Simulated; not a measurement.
Crystal: FeSb.

```xyz
4
Lattice="4.0600 0.0000 0.0000 -2.0300 3.5161 0.0000 0.0000 0.0000 5.1300" Properties=species:S:1:pos:R:3 pbc="T T T"
Sb    2.0300    1.1720    3.8475
Sb    0.0000    2.3440    1.2825
Fe    0.0000    0.0000    2.5650
Fe    0.0000    0.0000    0.0000
```

Base run:

- Program: an electronic-structure code
- Functional: PBEsol
- Potentials or basis: built-in PAW
- Cutoff: 420 eV (not typed: the program's choice for these potentials)
- k mesh: 8 × 8 × 5
- Occupations: fermi-dirac, width 0.05 eV
- Spin: no spin polarisation

Its results: band gap on the k mesh none (metal or under the smearing width); pressure -12.9 GPa.

Problem. The run is repeated on the same cell with these changes: spin from no spin polarisation to collinear spin, ferromagnetic start. What comes out?

Solution. Band gap on the k mesh none (metal or under the smearing width); pressure -9.1 GPa; net moment 3.02 μB per cell; site moments Sb -0.06; Fe +1.62 μB.

Caveats: the PAW data sets come from PBE, with cores solved anew for the run's functional, which leaves a small shift of forces and pressure.

Timing: of two timed runs behind this (PBEsol single point; inputs of 4 atoms), the shorter took 3.8 s of wall time and the longer 18 s, on 2 threads of Arm Neoverse N1. The hosts were shared, so the times are rough. The program was a development build.
